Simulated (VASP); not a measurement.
# Be3N2 (P6_3/mmc) in VASP: Born charges and dielectric tensor with PBEsol

Aim: the Born charges and dielectric tensor of Be3N2 with PBEsol.

All numbers are computed with VASP 6.6.1; they aren't measurements. Logs are shortened: lines on timing, memory, paths and dates and some standing lists are left out, and cuts for length are marked.

## (1) The structure

The structure is hexagonal, space group P6_3/mmc (No. 194). Conventional cell: a = 2.839 Å, b = 2.839 Å, c = 9.717 Å, α = 90.00°, β = 90.00°, γ = 120.00°. Be (site symmetry 3m) is surrounded by 4 N at 1.67 to 1.81 Å. Be (site symmetry -6m2) is surrounded by 3 N at 1.64 Å. Around N (site symmetry -3m) lie 6 Be at 1.81 Å. N (site symmetry -6m2) is surrounded by 5 Be at 1.64 to 1.67 Å.

The cell comes from a database or a generator and needn't be the stable form of this composition.

## (2) Born charges and dielectric tensor, PBEsol

The input, INCAR:

```
  PREC = Accurate
  ENCUT = 600
  EDIFF = 1E-8
  ISMEAR = 0
  SIGMA = 0.02
  LREAL = F
  LASPH = T
  NELM = 80
  ALGO = Normal
  ISIF = 2
  LWAVE = F
  LCHARG = F
  GGA = PS
  LEPSILON = T
  IBRION = 8
  NSW = 1
```

The input, KPOINTS:

```
Automatic mesh
0
Gamma
  9 9 2
```

The input, POSCAR:

```
Be3N2
1.0
    2.8389500000      0.0000000000      0.0000000000
   -1.4194700000      2.4586000000      0.0000000000
    0.0000000000      0.0000000000      9.7170500000
Be N
6 4
Direct
    0.3333300000      0.6666700000      0.0782400000
    0.6666700000      0.3333300000      0.5782400000
    0.6666700000      0.3333300000      0.9217600000
    0.3333300000      0.6666700000      0.4217600000
    0.0000000000      1.0000000000      0.2500000000
    0.0000000000      0.0000000000      0.7500000000
    0.0000000000      0.0000000000      0.0000000000
    0.0000000000      0.0000000000      0.5000000000
    0.3333300000      0.6666700000      0.2500000000
    0.6666700000      0.3333300000      0.7500000000
```

Potentials or basis: VASP PAW PBE potentials, release 64 (Be, N).

Started as:

```console
> cat potpaw_PBE.64/Be/POTCAR potpaw_PBE.64/N/POTCAR > POTCAR
> mpirun -np 1 vasp_std > vasp.out
```

OUTCAR:

```text
PREC = Accurate
   ENCUT = 600
   EDIFF = 1E-8
   ISMEAR = 0
   LREAL = F
   LASPH = T
   NELM = 80
   ISIF = 2
   GGA = PS
   LEPSILON = T
   IBRION = 8
   NSW = 1

 ion  position               nearest neighbor table
   1  0.333  0.667  0.078-   9 1.67   7 1.81   7 1.81   7 1.81   3 2.24   3 2.24   3 2.24   5 2.34
                             5 2.34   5 2.34
   2  0.667  0.333  0.578-  10 1.67   8 1.81   8 1.81   8 1.81   4 2.24   4 2.24   4 2.24   6 2.34
                             6 2.34   6 2.34
   3  0.667  0.333  0.922-  10 1.67   7 1.81   7 1.81   7 1.81   1 2.24   1 2.24   1 2.24   6 2.34
                             6 2.34   6 2.34
   4  0.333  0.667  0.422-   9 1.67   8 1.81   8 1.81   8 1.81   2 2.24   2 2.24   2 2.24   5 2.34
                             5 2.34   5 2.34
   5  0.000  0.000  0.250-   9 1.64   9 1.64   9 1.64   1 2.34   4 2.34   4 2.34   1 2.34   4 2.34
                             1 2.34
   6  0.000  0.000  0.750-  10 1.64  10 1.64  10 1.64   2 2.34   3 2.34   3 2.34   2 2.34   3 2.34
                             2 2.34
   7  0.000  0.000  0.000-   1 1.81   3 1.81   1 1.81   3 1.81   3 1.81   1 1.81
   8  0.000  0.000  0.500-   2 1.81   4 1.81   4 1.81   2 1.81   2 1.81   4 1.81
   9  0.333  0.667  0.250-   5 1.64   5 1.64   5 1.64   1 1.67   4 1.67
  10  0.667  0.333  0.750-   6 1.64   6 1.64   6 1.64   2 1.67   3 1.67

  LATTYP: Found a hexagonal cell.
 ALAT       =     2.8389500000
 C/A-ratio  =     3.4227619366

  Lattice vectors:

 A1 = (   2.8389500000,   0.0000000000,   0.0000000000)
 A2 = (  -1.4194700000,   2.4586000000,   0.0000000000)
 A3 = (   0.0000000000,   0.0000000000,   9.7170500000)

[... 979 lines left out ...]
  1Z    -0.010923    0.006307  -22.040829   -0.007331    0.004233    1.759633    0.005541   -0.003199    6.280812    0.006552   -0.003783    1.617547    0.002835   -0.001637    0.463589    0.000390   -0.000225    1.768575    0.003260   -0.001882    6.080903    0.007144   -0.004125   -2.423832   -0.006187    0.003572    9.211618   -0.001280    0.000739   -2.718016
  2X    -0.022132    0.000518   -0.000504   -7.372934    0.000651    0.000532    0.265104   -0.000319    0.000420    1.640878   -0.000042   -0.000239   -0.023791    0.000501   -0.000337    0.772534    0.000181    0.000309    0.089088   -0.000343   -0.000609    3.397528   -0.001167    0.000222   -0.103193   -0.000155    0.000468    1.356918    0.000175   -0.000261
  2Y     0.000518   -0.021534    0.000291    0.000651   -7.372148   -0.000307   -0.000319    0.264734   -0.000242   -0.000042    1.640822    0.000138    0.000501   -0.023212    0.000195    0.000181    0.772740   -0.000178   -0.000343    0.088692    0.000351   -0.001167    3.396165   -0.000128   -0.000155   -0.103372   -0.000270    0.000175    1.357114    0.000151
  2Z     0.007331   -0.004233    1.759633    0.010923   -0.006307  -22.040829   -0.006552    0.003783    1.617547   -0.005541    0.003199    6.280812   -0.000390    0.000225    1.768575   -0.002835    0.001637    0.463589   -0.007144    0.004125   -2.423832   -0.003260    0.001882    6.080903    0.001280   -0.000739   -2.718016    0.006187   -0.003572    9.211618
  3X     1.640878   -0.000042    0.000239    0.265104   -0.000319   -0.000420   -7.372934    0.000651   -0.000532   -0.022132    0.000518    0.000504   -0.023791    0.000501    0.000337    0.772534    0.000181   -0.000309    3.397528   -0.001167   -0.000222    0.089088   -0.000343    0.000609   -0.103193   -0.000155   -0.000468    1.356918    0.000175    0.000261
  3Y    -0.000042    1.640822   -0.000138   -0.000319    0.264734    0.000242    0.000651   -7.372148    0.000307    0.000518   -0.021534   -0.000291    0.000501   -0.023212   -0.000195    0.000181    0.772740    0.000178   -0.001167    3.396165    0.000128   -0.000343    0.088692   -0.000351   -0.000155   -0.103372    0.000270    0.000175    1.357114   -0.000151
  3Z     0.005541   -0.003199    6.280812    0.006552   -0.003783    1.617547   -0.010923    0.006307  -22.040829   -0.007331    0.004233    1.759633    0.000390   -0.000225    1.768575    0.002835   -0.001637    0.463589    0.003260   -0.001882    6.080903    0.007144   -0.004125   -2.423832   -0.001280    0.000739   -2.718016   -0.006187    0.003572    9.211618
  4X     0.265104   -0.000319    0.000420    1.640878   -0.000042   -0.000239   -0.022132    0.000518   -0.000504   -7.372934    0.000651    0.000532    0.772534    0.000181    0.000309   -0.023791    0.000501   -0.000337    0.089088   -0.000343   -0.000609    3.397528   -0.001167    0.000222    1.356918    0.000175   -0.000261   -0.103193   -0.000155    0.000468
  4Y    -0.000319    0.264734   -0.000242   -0.000042    1.640822    0.000138    0.000518   -0.021534    0.000291    0.000651   -7.372148   -0.000307    0.000181    0.772740   -0.000178    0.000501   -0.023212    0.000195   -0.000343    0.088692    0.000351   -0.001167    3.396165   -0.000128    0.000175    1.357114    0.000151   -0.000155   -0.103372   -0.000270
  4Z    -0.006552    0.003783    1.617547   -0.005541    0.003199    6.280812    0.007331   -0.004233    1.759633    0.010923   -0.006307  -22.040829   -0.002835    0.001637    0.463589   -0.000390    0.000225    1.768575   -0.007144    0.004125   -2.423832   -0.003260    0.001882    6.080903    0.006187   -0.003572    9.211618    0.001280   -0.000739   -2.718016
  5X     0.774717    0.000029   -0.000339   -0.021897    0.000269    0.000320   -0.021897    0.000269   -0.000320    0.774717    0.000029    0.000339  -19.500346    0.001909    0.000000    0.049268   -0.000535    0.000000    0.453877    0.000574    0.001016    0.453877    0.000574   -0.001016   17.001671   -0.003520    0.000000    0.036013    0.000400    0.000000
  5Y     0.000029    0.774747    0.000196    0.000269   -0.021586   -0.000184    0.000269   -0.021586    0.000184    0.000029    0.774747   -0.000196    0.001909  -19.498051    0.000000   -0.000535    0.048651    0.000000    0.000574    0.454538   -0.000587    0.000574    0.454538    0.000587   -0.003520   16.997528    0.000000    0.000400    0.036474    0.000000
  5Z    -0.007078    0.004087    0.443520   -0.005341    0.003083    1.788873    0.005341   -0.003083    1.788873    0.007078   -0.004087    0.443520    0.000000   -0.000000   -5.912582    0.000000   -0.000000    2.136488   -0.001654    0.000955   -2.087553    0.001654   -0.000955   -2.087553    0.000000    0.000000    6.648681    0.000000    0.000000   -3.162267
  6X    -0.021897    0.000269   -0.000320    0.774717    0.000029    0.000339    0.774717    0.000029   -0.000339   -0.021897    0.000269    0.000320    0.049268   -0.000535    0.000000  -19.500346    0.001909    0.000000    0.453877    0.000574    0.001016    0.453877    0.000574   -0.001016    0.036013    0.000400    0.000000   17.001671   -0.003520    0.000000
  6Y     0.000269   -0.021586    0.000184    0.000029    0.774747   -0.000196    0.000029    0.774747    0.000196    0.000269   -0.021586   -0.000184   -0.000535    0.048651    0.000000    0.001909  -19.498051    0.000000    0.000574    0.454538   -0.000587    0.000574    0.454538    0.000587    0.000400    0.036474    0.000000   -0.003520   16.997528    0.000000
  6Z     0.005341   -0.003083    1.788873    0.007078   -0.004087    0.443520   -0.007078    0.004087    0.443520   -0.005341    0.003083    1.788873    0.000000   -0.000000    2.136488    0.000000   -0.000000   -5.912582   -0.001654    0.000955   -2.087553    0.001654   -0.000955   -2.087553    0.000000    0.000000   -3.162267    0.000000    0.000000    6.648681
  7X     3.391279   -0.000297   -0.000121    0.087030   -0.000022    0.000471    3.391279   -0.000297   -0.000121    0.087030   -0.000022    0.000471    0.455258   -0.000194    0.000019    0.455258   -0.000194    0.000019   -8.933863    0.001133    0.000267   -0.057372   -0.000129   -0.000992    0.562050    0.000011   -0.000007    0.562050    0.000011   -0.000007
  7Y    -0.000297    3.390921    0.000070   -0.000022    0.087004   -0.000272   -0.000297    3.390921    0.000070   -0.000022    0.087004   -0.000272   -0.000194    0.455031   -0.000011   -0.000194    0.455031   -0.000011    0.001133   -8.932513   -0.000154   -0.000129   -0.057521    0.000573    0.000011    0.562061    0.000004    0.000011    0.562061    0.000004
  7Z     0.001063   -0.000614    6.060320    0.000784   -0.000453   -2.399878    0.001063   -0.000614    6.060320    0.000784   -0.000453   -2.399878   -0.001570    0.000906   -2.085800   -0.001570    0.000906   -2.085800   -0.000881    0.000508  -15.941540   -0.000181    0.000105    3.318485    0.000253   -0.000146    4.736886    0.000253   -0.000146    4.736886
  8X     0.087030   -0.000022   -0.000471    3.391279   -0.000297    0.000121    0.087030   -0.000022   -0.000471    3.391279   -0.000297    0.000121    0.455258   -0.000194   -0.000019    0.455258   -0.000194   -0.000019   -0.057372   -0.000129    0.000992   -8.933863    0.001133   -0.000267    0.562050    0.000011    0.000007    0.562050    0.000011    0.000007
  8Y    -0.000022    0.087004    0.000272   -0.000297    3.390921   -0.000070   -0.000022    0.087004    0.000272   -0.000297    3.390921   -0.000070   -0.000194    0.455031    0.000011   -0.000194    0.455031    0.000011   -0.000129   -0.057521   -0.000573    0.001133   -8.932513    0.000154    0.000011    0.562061   -0.000004    0.000011    0.562061   -0.000004
  8Z    -0.000784    0.000453   -2.399878   -0.001063    0.000614    6.060320   -0.000784    0.000453   -2.399878   -0.001063    0.000614    6.060320    0.001570   -0.000906   -2.085800    0.001570   -0.000906   -2.085800    0.000181   -0.000105    3.318485    0.000881   -0.000508  -15.941540   -0.000253    0.000146    4.736886   -0.000253    0.000146    4.736886
  9X     1.356378   -0.000231    0.000258   -0.103790   -0.000194   -0.000397   -0.103790   -0.000194    0.000397    1.356378   -0.000231   -0.000258   16.995554   -0.001948    0.000000    0.036547    0.000449    0.000000    0.560598   -0.000643   -0.001081    0.560598   -0.000643    0.001081  -20.714505    0.004049    0.000000    0.056032   -0.000417    0.000000
  9Y    -0.000231    1.356105   -0.000149   -0.000194   -0.104013    0.000229   -0.000194   -0.104013   -0.000229   -0.000231    1.356105    0.000149   -0.001948   16.993226    0.000000    0.000449    0.037066    0.000000   -0.000643    0.559854    0.000624   -0.000643    0.559854   -0.000624    0.004049  -20.709733    0.000000   -0.000417    0.055550    0.000000
  9Z     0.009653   -0.005573    9.243236    0.007398   -0.004272   -2.751658   -0.007398    0.004272   -2.751658   -0.009653    0.005573    9.243236    0.000000    0.000000    6.646279    0.000000    0.000000   -3.161609    0.002717   -0.001569    4.737078   -0.002717    0.001569    4.737078   -0.000000    0.000000  -30.757954    0.000000    0.000000    4.815971
 10X    -0.103790   -0.000194    0.000397    1.356378   -0.000231   -0.000258    1.356378   -0.000231    0.000258   -0.103790   -0.000194   -0.000397    0.036547    0.000449    0.000000   16.995554   -0.001948    0.000000    0.560598   -0.000643   -0.001081    0.560598   -0.000643    0.001081    0.056032   -0.000417    0.000000  -20.714505    0.004049    0.000000
 10Y    -0.000194   -0.104013   -0.000229   -0.000231    1.356105    0.000149   -0.000231    1.356105   -0.000149   -0.000194   -0.104013    0.000229    0.000449    0.037066    0.000000   -0.001948   16.993226    0.000000   -0.000643    0.559854    0.000624   -0.000643    0.559854   -0.000624   -0.000417    0.055550    0.000000    0.004049  -20.709733    0.000000
 10Z    -0.007398    0.004272   -2.751658   -0.009653    0.005573    9.243236    0.009653   -0.005573    9.243236    0.007398   -0.004272   -2.751658    0.000000    0.000000   -3.161609    0.000000    0.000000    6.646279    0.002717   -0.001569    4.737078   -0.002717    0.001569    4.737078    0.000000    0.000000    4.815971   -0.000000    0.000000  -30.757954

 Eigenvectors and eigenvalues of the dynamical matrix
   1 f  =   33.274242 THz   209.068230 2PiTHz 1109.909251 cm-1   137.611147 meV
   2 f  =   28.720702 THz   180.457491 2PiTHz  958.019487 cm-1   118.779225 meV
   3 f  =   28.715129 THz   180.422479 2PiTHz  957.833616 cm-1   118.756180 meV
   4 f  =   28.705299 THz   180.360715 2PiTHz  957.505722 cm-1   118.715526 meV
   5 f  =   28.701384 THz   180.336111 2PiTHz  957.375103 cm-1   118.699331 meV
   6 f  =   27.642866 THz   173.685247 2PiTHz  922.066745 cm-1   114.321655 meV
[... 19 lines left out ...]
  26 f  =    7.212603 THz    45.318123 2PiTHz  240.586547 cm-1    29.828917 meV
  27 f  =    7.211963 THz    45.314101 2PiTHz  240.565196 cm-1    29.826270 meV
  28 f/i=    0.003978 THz     0.024993 2PiTHz    0.132684 cm-1     0.016451 meV
  29 f/i=    0.005144 THz     0.032321 2PiTHz    0.171586 cm-1     0.021274 meV
  30 f/i=    0.007559 THz     0.047495 2PiTHz    0.252144 cm-1     0.031262 meV

 MACROSCOPIC STATIC DIELECTRIC TENSOR IONIC CONTRIBUTION
 ------------------------------------------------------
           7.096851     0.001163    -0.000000
           0.001163     7.098161     0.000000
          -0.000000     0.000000    28.188043
 ------------------------------------------------------

 ELASTIC MODULI CONTR FROM IONIC RELAXATION (kBar)
 Direction    XX          YY          ZZ          XY          YZ          ZX
 --------------------------------------------------------------------------------
 XX        -420.1418    420.1219     -1.0315     -2.6635      0.0000      0.0000
 YY         420.1219   -420.1859     -1.1466      2.6218     -0.0000     -0.0000
 ZZ          -1.0315     -1.1466    -56.5477     -0.0997     -0.0000     -0.0000
 XY          -2.6635      2.6218     -0.0997   -426.7406      0.0000     -0.0000
 YZ           0.0000     -0.0000     -0.0000      0.0000     -0.7975      0.0039
 ZX           0.0000     -0.0000     -0.0000      0.0000      0.0039     -0.9285
 --------------------------------------------------------------------------------

 PIEZOELECTRIC TENSOR IONIC CONTR  for field in x, y, z        (C/m^2)
          XX          YY          ZZ          XY          YZ          ZX
  --------------------------------------------------------------------------------
  x    -0.00000     0.00000    -0.00000     0.00000    -0.00000    -0.00000
  y     0.00000    -0.00000     0.00000    -0.00000    -0.00000     0.00000
  z    -0.00000     0.00000     0.00000    -0.00000     0.00000    -0.00000
```

Wall time 22 min (1 thread of Intel Xeon Platinum 8488C (Sapphire Rapids), shared host); peak memory 0.63 GiB.

What came out:

| Item | Value |
| --- | --- |
| Band gap on the k mesh | 3.39 eV, indirect (least direct gap 4.71 eV) |
| Electronic dielectric tensor (diagonal) | 4.54, 4.54, 5.58 |
| Born charges (mean of the diagonal) | Be +1.74, +1.78; N -2.78, -2.48 e |
| Highest phonon frequency at Γ, LO-TO splitting left out | 1110 cm⁻¹ |

Phonon frequencies in cm⁻¹ (negative: imaginary):
| q point | frequencies |
| --- | --- |
| (0.000, 0.000, 0.000) | 0 0 0 241 241 242 251 251 341 348 348 410 530 530 530 530 538 538 539 539 666 699 830 885 922 957 958 958 958 1110 |

Electronic dielectric tensor:
```
4.54 0.00 0.00
0.00 4.54 0.00
0.00 0.00 5.58
```

Born effective charge tensors (e):
atom 1, Be
```
1.69 0.00 0.00
0.00 1.69 0.00
0.00 0.00 1.84
```
atom 2, Be
```
1.69 0.00 0.00
0.00 1.69 0.00
0.00 0.00 1.84
```
atom 3, Be
```
1.69 0.00 0.00
0.00 1.69 0.00
0.00 0.00 1.84
```
atom 4, Be
```
1.69 0.00 0.00
0.00 1.69 0.00
0.00 0.00 1.84
```
atom 5, Be
```
1.64 0.00 0.00
0.00 1.64 0.00
0.00 0.00 2.06
```
atom 6, Be
```
1.64 0.00 0.00
0.00 1.64 0.00
0.00 0.00 2.06
```
atom 7, N
```
-2.87  0.00  0.00
 0.00 -2.87  0.00
 0.00  0.00 -2.62
```
atom 8, N
```
-2.87  0.00  0.00
 0.00 -2.87  0.00
 0.00  0.00 -2.62
```
atom 9, N
```
-2.15  0.00  0.00
 0.00 -2.15  0.00
 0.00  0.00 -3.14
```
atom 10, N
```
-2.15  0.00  0.00
 0.00 -2.15  0.00
 0.00  0.00 -3.14
```

Caveat: an odd mesh through Γ misses points on the zone boundary, where band edges often lie.
